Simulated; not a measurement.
The system is LaMg.

```
La Mg
1.0
     3.96500    0.00000    0.00000
     0.00000    3.96500    0.00000
     0.00000    0.00000    3.96500
La Mg
1 1
Direct
  0.50000 0.50000 0.50000
  0.00000 0.00000 0.00000
```

- Program: an electronic-structure code
- Task: relaxation of cell and atoms
- Functional: PBEsol
- Dispersion: D3(BJ)-ATM
- Potentials or basis: built-in PAW
- Cutoff: 420 eV (not typed: the program's choice for these potentials)
- k mesh: 7 × 7 × 7
- Occupations: fermi-dirac, width 0.05 eV
- Spin: no spin polarisation

At the start: volume 31.17 Å³/atom.

**Question.** How do energy, volume and symmetry change on relaxing?

**Answer.** It ends after 5 steps and the volume is 28.47 Å³/atom (-8.6 %); space group Pm-3m (No. 221, to 0.05 Å).

The path:
| step | energy change (eV) | largest force (eV/Å) | volume (Å³) |
| --- | --- | --- | --- |
| 1 | 0.0000 | 0.0000 | 62.33 |
| 2 | -0.0535 | 0.0000 | 57.78 |
| 3 | -0.0550 | 0.0000 | 56.84 |
| 4 | -0.0550 | 0.0000 | 56.95 |
| 5 | -0.0549 | 0.0000 | 56.95 |

Final structure:
```
La Mg
1.0
     3.84731    0.00000    0.00000
     0.00000    3.84731    0.00000
     0.00000    0.00000    3.84731
La Mg
1 1
Direct
  0.50000 0.50000 0.50000
  0.00000 0.00000 0.00000
```

Caveat: the plane-wave basis is chosen anew once the cell has moved, so the energies of steps on either side of that aren't comparable; pairwise dispersion overbinds metals, which lowers pressure and volume; the PAW data sets come from PBE, with cores solved anew for the run's functional, which leaves a small shift of forces and pressure.

The run behind this (2 atoms in its input) took 4.7 s (wall time) on 2 threads of Arm Neoverse V1, with a peak memory of 0.33 GiB. Launch command: `dft run input.yaml --threads 2 --pin off --max-ram 5632MiB --backend cpu --events-out ev --progress --plain --runs-dir out`. The host was shared with other jobs. The program was a development build.
